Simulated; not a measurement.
Na2Te:

```
Te Na
1.0
     0.00000    3.65700    3.65700
     3.65700    0.00000    3.65700
     3.65700    3.65700    0.00000
Te Na
1 2
Direct
  0.00000 0.00000 0.00000
  0.75000 0.75000 0.75000
  0.25000 0.25000 0.25000
```

Program: an electronic-structure code. Alike in all runs: task band structure; potentials or basis built-in PAW; no spin polarisation; cell as given; smearing fixed.

Order these runs on this cell by their band gap on the k mesh, lowest first.
A. level PBEsol; k mesh 6 × 6 × 6; cutoff (eV) 420; level pbesol
B. level HSE06; k mesh 4 × 4 × 4; cutoff (eV) 420; level hse06
C. level r2SCAN; k mesh 6 × 6 × 6; cutoff (eV) 500; level r2scan
D. level PBE0; k mesh 4 × 4 × 4; cutoff (eV) 420; level pbe0

A (1.95 eV), C (2.63 eV), B (2.84 eV), D (3.48 eV).

Caveats: spin-orbit coupling is left out, which moves the levels of the heavy elements.

A k mesh can miss the band edges.

Not every run made on this cell is shown here.

Run times: 4 timed runs behind this (inputs of 3 atoms) needed 1.2 to 16 s of wall time each, on 2 threads of AMD EPYC 7R13 (Zen 3), plus one NVIDIA H100 GPU for 2 of the runs. The hosts were shared, so the times are rough. The program was a development build.
